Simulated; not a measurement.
## ZrOs: computed DOS

```cif
data_structure
_symmetry_space_group_name_H-M 'Pm-3m'
_symmetry_Int_Tables_number 221
_cell_length_a 3.2630
_cell_length_b 3.2630
_cell_length_c 3.2630
_cell_angle_alpha 90.000
_cell_angle_beta 90.000
_cell_angle_gamma 90.000
_cell_volume 34.74
loop_
_atom_site_label
_atom_site_type_symbol
_atom_site_symmetry_multiplicity
_atom_site_Wyckoff_symbol
_atom_site_fract_x
_atom_site_fract_y
_atom_site_fract_z
_atom_site_occupancy
Zr1 Zr 1 b 0.50000 0.50000 0.50000 1
Os1 Os 1 a 0.00000 0.00000 0.00000 1
```

The runs use the primitive cell with vectors (3.263, 0.000, 0.000), (0.000, 3.263, 0.000), (0.000, 0.000, 3.263) Å, to which the k mesh refers.

The cell is COD entry 1523503, as deposited and not checked against the literature; nothing was relaxed.

Spin–orbit coupling is left out, though it moves levels of the heavy atoms by tenths of an eV or more.

The calculation used DFT, PBE, all-electron LAPW, scalar-relativistic.

Numerical set-up: a Γ-centred 13×13×13 k mesh, Fermi–Dirac smearing of 0.03 eV, basis error target 0.25 meV/atom, no spin polarisation.

States per eV and cell, averaged over 0.4 eV, from -5.8 to 3.6 eV, with energies (bin centres) from the Fermi level; empty bins are left out. The partial columns, the largest 5 alone, are projections on Löwdin-orthogonalised atomic shells (those that the program's projection atoms carry: the occupied ones and, for some elements, an empty d or f shell; other empty shells have no column), summed over atoms of an element. Weights on diffuse s and p shells depend on that basis and aren't pure angular character.

```csv
E (eV),total,Os 5d,Zr 4d,Os 6s,Zr 5s,Zr 4p
-5.7,0.59,0.09,0.12,0.20,0.14,0.01
-5.3,1.30,0.31,0.38,0.40,0.16,0.02
-4.9,1.62,0.57,0.48,0.41,0.11,0.03
-4.5,1.74,0.89,0.58,0.14,0.10,0.01
-4.1,2.62,1.57,0.76,0.06,0.19,0.01
-3.7,2.18,1.33,0.57,0.03,0.20,0.01
-3.3,2.76,1.91,0.72,0.04,0.04,0.02
-2.9,3.55,2.50,0.92,0.05,0.01,0.03
-2.5,2.52,1.78,0.60,0.05,0.02,0.02
-2.1,3.75,2.68,0.72,0.16,0.07,0.03
-1.7,2.87,1.88,0.67,0.09,0.12,0.02
-1.3,2.19,1.35,0.52,0.06,0.14,0.02
-0.9,0.77,0.37,0.21,0.04,0.07,0.01
-0.5,0.49,0.19,0.17,0.02,0.05,0.00
-0.1,0.44,0.17,0.17,0.02,0.02,0.00
0.3,0.44,0.15,0.24,0.01,0.01,0.00
0.7,2.10,1.17,0.73,0.07,0.07,0.00
1.1,2.77,1.16,1.28,0.06,0.14,0.00
1.5,3.07,0.99,1.83,0.06,0.06,0.00
1.9,2.64,0.71,1.63,0.09,0.04,0.00
2.3,3.01,0.76,1.92,0.14,0.02,0.01
2.7,1.40,0.28,1.01,0.04,0.02,0.00
3.1,0.87,0.16,0.63,0.02,0.02,0.00
3.5,0.83,0.14,0.61,0.02,0.03,0.00
```

(1) Where is the centre of the filled Os 5d states between -14 eV and the top of the filled states?

## Answers

(1) -2.83 eV from the Fermi level.

Time and hardware: the run behind this (2 atoms in its input) needed 34 s (wall time) on one thread of Intel Xeon 6975P-C (Granite Rapids), with a peak memory of 0.61 GiB. Command: `dft run input.yaml --threads 1 --pin off --max-ram 2048MiB --backend cpu --events-out ev --progress --plain --runs-dir out`. The host was shared, so the time is rough. The program was a development build.
